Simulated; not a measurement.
## GdTiGe

The computed numbers are results of PBE+U (U_eff = 6 eV on Gd 4f), scalar-relativistic (collinear spin) in a plane-wave PAW code at 420 eV, 4×4×2 k-mesh, Gaussian smearing of 0.05 eV. The datasets are the program's generated set soft_2.

```xyz
6
Lattice="4.0786 0.0000 0.0000 0.0000 4.0786 0.0000 0.0000 0.0000 7.7890" Properties=species:S:1:pos:R:3 pbc="T T T"
Gd    2.0393    0.0000    5.0774
Gd    0.0000    2.0393    2.7116
Ti    0.0000    0.0000    0.0000
Ti    2.0393    2.0393    0.0000
Ge    2.0393    0.0000    1.8271
Ge    0.0000    2.0393    5.9619
```

The chain of runs began from a cell as deposited in COD, expanded in volume.

Starting moments: Gd 8.0 μB on each such atom, all parallel.

The open shells were started in several ways at this geometry.

Q: Which starts reach the lowest state found, and how high do the others end?
- carried from the relaxation
- from atoms, symmetry kept, no search for lower states
- from atoms, default search
- from atoms, wider search

A: 
```tsv
start	above the lowest (meV/atom)	gap on the mesh (eV)	P (GPa)	largest spin moment (μB)	natural occupations	electrons by representation
carried from the relaxation	0.0	metal	0.2	7.23	Gd1 up: 1.00 1.00 1.00 1.00 1.00 1.00 1.00; Gd1 down: 0.00 0.00 0.00 0.00 0.00 0.00 0.00; Gd2 up: 1.00 1.00 1.00 1.00 1.00 1.00 1.00; Gd2 down: 0.00 0.00 0.00 0.00 0.00 0.00 0.00	–
from atoms, symmetry kept, no search for lower states	4.6	metal	-0.2	7.21	Gd1 up: 1.00 1.00 1.00 1.00 1.00 1.00 1.00; Gd1 down: 0.00 0.00 0.00 0.00 0.00 0.00 0.00; Gd2 up: 1.00 1.00 1.00 1.00 1.00 1.00 1.00; Gd2 down: 0.00 0.00 0.00 0.00 0.00 0.00 0.00	–
from atoms, default search	0.0	metal	0.2	7.23	Gd1 up: 1.00 1.00 1.00 1.00 1.00 1.00 1.00; Gd1 down: 0.00 0.00 0.00 0.00 0.00 0.00 0.00; Gd2 up: 1.00 1.00 1.00 1.00 1.00 1.00 1.00; Gd2 down: 0.00 0.00 0.00 0.00 0.00 0.00 0.00	–
from atoms, wider search	0.0	metal	0.2	7.23	Gd1 up: 1.00 1.00 1.00 1.00 1.00 1.00 1.00; Gd1 down: 0.00 0.00 0.00 0.00 0.00 0.00 0.00; Gd2 up: 1.00 1.00 1.00 1.00 1.00 1.00 1.00; Gd2 down: 0.00 0.00 0.00 0.00 0.00 0.00 0.00	–
```

3 of 4 starts end within 2 meV/atom of the lowest state.

Of the lowest state: With a Hubbard U or exact exchange the result depends on the state in which the open shell ends, and a lower one can't be excluded. Spin–orbit coupling, which matters for such heavy elements, is left out. Site moments are of spin, integrated over atomic spheres. The k-mesh is coarse, so small energy differences aren't converged.

Timing: 5 of the runs behind this (inputs of 6 atoms) needed 7 to 64 s of wall time each (median 18 s), on 4 threads of Arm Neoverse V1. Launch command: `dft run input.yaml --threads 4 --pin off --max-ram 8192MiB --backend cpu --events-out ev --progress --plain --runs-dir out`. The hosts were shared, and the program was a development build.
